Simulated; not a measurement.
The system is BaFeO3.

```
Ba Fe O
1.0
     4.02000    0.00000    0.00000
     0.00000    4.02000    0.00000
     0.00000    0.00000    4.02000
Ba Fe O
1 1 3
Direct
  0.00000 0.00000 0.00000
  0.50000 0.50000 0.50000
  0.50000 0.00000 0.50000
  0.00000 0.50000 0.50000
  0.50000 0.50000 0.00000
```

Alike in all runs: program unnamed; functional PBEsol; potentials or basis built-in PAW; cutoff 420 eV (not typed: the program's choice for these potentials); k mesh 6 × 6 × 6; occupations fermi-dirac, width 0.05 eV.

The same cell was started in several ways:

```csv
start,free energy over the lowest (meV/atom),net moment (μB),site or absolute moments (μB),gap
"collinear spin, program default start; fixed moment 0",228.4,0.00,-,-
"collinear spin, ferromagnetic start of up to 4.5 μB; fixed moment 4.5",32.8,4.50,Ba +0.01; Fe +3.24; O +0.30,-
"collinear spin, ferromagnetic start of up to 1.5 μB; fixed moment 1.5",164.4,1.50,Ba -0.00; Fe +1.40; O -0.01,-
"collinear spin, ferromagnetic start of up to 6 μB; fixed moment 6",313.0,6.00,Ba +0.01; Fe +3.79; O +0.57,-
"collinear spin, ferromagnetic start of up to 3 μB; fixed moment 3",28.5,3.00,Ba +0.01; Fe +2.49; O +0.09,-
"collinear spin, ferromagnetic start of up to 3.8 μB; fixed moment 3.8",0.0,3.80,Ba +0.01; Fe +2.95; O +0.18,-
"collinear spin, ferromagnetic start of up to 0.8 μB; fixed moment 0.8",209.6,0.80,Ba -0.00; Fe +0.78; O -0.01,-
"collinear spin, ferromagnetic start of up to 2.2 μB; fixed moment 2.2",98.4,2.20,Ba +0.00; Fe +1.96; O +0.02,-
```

All polarised runs hold their moment fixed, so the table maps the energy against it. A still lower state may exist.

Caveats: the cell is far from rest, so the order of the states can change on relaxing; the total moment is fixed, so each spin has its own Fermi level; a cell with one magnetic atom can't hold antiferromagnetic order, which such compounds often take (some runs).

Timing: 8 timed runs behind this (PBEsol single point; inputs of 5 atoms) took 1.1 to 1.7 s of wall time each (median 1.4 s), on 2 threads of AMD EPYC 9R45 (Zen 5). Launch command: `dft run input.yaml --threads 2 --pin off --max-ram 5632MiB --backend cpu --events-out ev --progress --plain --runs-dir out`. The hosts were shared, so the times are rough. The program was a development build.
